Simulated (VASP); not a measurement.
Wanted: the native input for a VASP 6.6.1 run.

- Task: single point
- Functional: PBEsol
- Potentials or basis: VASP PAW PBE potentials, release 64 (W_sv, O)
- Cutoff: 520 eV
- k mesh: 8 × 8 × 10
- Occupations: gaussian, width 0.02 eV
- Spin: no spin polarisation
- Dipole correction: no
- Further INCAR settings: ALGO = Fast; EDIFF = 1e-06; NBANDS = 42

The structure of WO3 (nc) lies in POSCAR:

```
WO3
1.0
    5.3097929995      0.0000000000      0.0000000000
    0.0000000000      5.3097929995      0.0000000000
    0.0000000000      0.0000000000      3.9267955914
W O
2 6
Direct
    0.5000000000      0.0000000000      0.9358994866
    0.0000000000      0.5000000000      0.0641005134
    0.2500000000      0.7500000000      0.0000000000
    0.7500000000      0.7500000000      0.0000000000
    0.7500000000      0.2500000000      0.0000000000
    0.2500000000      0.2500000000      0.0000000000
    0.5000000000      0.0000000000      0.4895589199
    0.0000000000      0.5000000000      0.5104410801
```

These files were run (other wordings do the same):

INCAR

```
PREC = Accurate
ENCUT = 520
EDIFF = 1E-6
ISMEAR = 0
SIGMA = 0.02
LREAL = F
LASPH = T
NELM = 100
ALGO = Fast
ISIF = 2
LWAVE = F
LCHARG = T
GGA = PS
LELF = T
LVHAR = T
NBANDS = 42
```

KPOINTS

```
Automatic mesh
0
Gamma
  8 8 10
```

Potentials or basis: VASP PAW PBE potentials, release 64 (W_sv, O).

Run with:

```bash
$ cat potpaw_PBE.64/W_sv/POTCAR potpaw_PBE.64/O/POTCAR > POTCAR
$ mpirun -np 1 vasp_std > vasp.out
```

It gave:

```json
{
  "Pressure": "2.8 GPa",
  "Largest force": "0.543 eV/Å",
  "Band gap on the k mesh": "0.55 eV, indirect (least direct gap 0.55 eV)"
}
```

Caveat: the PAW data sets were made with another functional, which shifts forces and pressure a little; spin-orbit coupling is left out, which moves the levels of the heavy elements; the cell was measured hot, at 1200 K.

It took 4.1 min on 1 thread of AMD EPYC 9R45 96-Core Processor (Zen 5), with other jobs on the host, peak memory 0.4 GiB.
